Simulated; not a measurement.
**AlP: the effect of functional**

Crystal: AlP.

```
P Al
1.0
     0.00000    2.72550    2.72550
     2.72550    0.00000    2.72550
     2.72550    2.72550    0.00000
P Al
1 1
Direct
  0.75000 0.75000 0.75000
  0.00000 0.00000 0.00000
```

Alike in all runs:

| Quantity | Value |
| --- | --- |
| Program | unnamed code |
| Task | single point |
| Potentials or basis | all-electron PAW datasets made for the crystal |
| k mesh | 6 × 6 × 6 |
| Occupations | fermi-dirac, width 0.05 eV |
| Spin | no spin polarisation |

```tsv
functional	cutoff	gap on the mesh (eV)	pressure (GPa)
PBE	180 eV (chosen from the basis error)	?	?
HSE06	290 eV (chosen from the basis error)	2.26	1.3
PBE0	290 eV (chosen from the basis error)	2.94	1.1
```

**Question.** What does the run with functional PBE give?

**Answer.** gap on the mesh 1.57 eV; pressure 2.7 GPa.

A k mesh can miss the band edges.

The runs don't all hold the same shells in valence.

Wall-clock times with 2 atoms in the input: PBE single point, 2.3 s; HSE06 single point, 98 s; PBE0 single point, 99 s. They ran on one thread of Arm Neoverse V2. Each time covers all that its run computed. The hosts were shared, and the program was a development build.
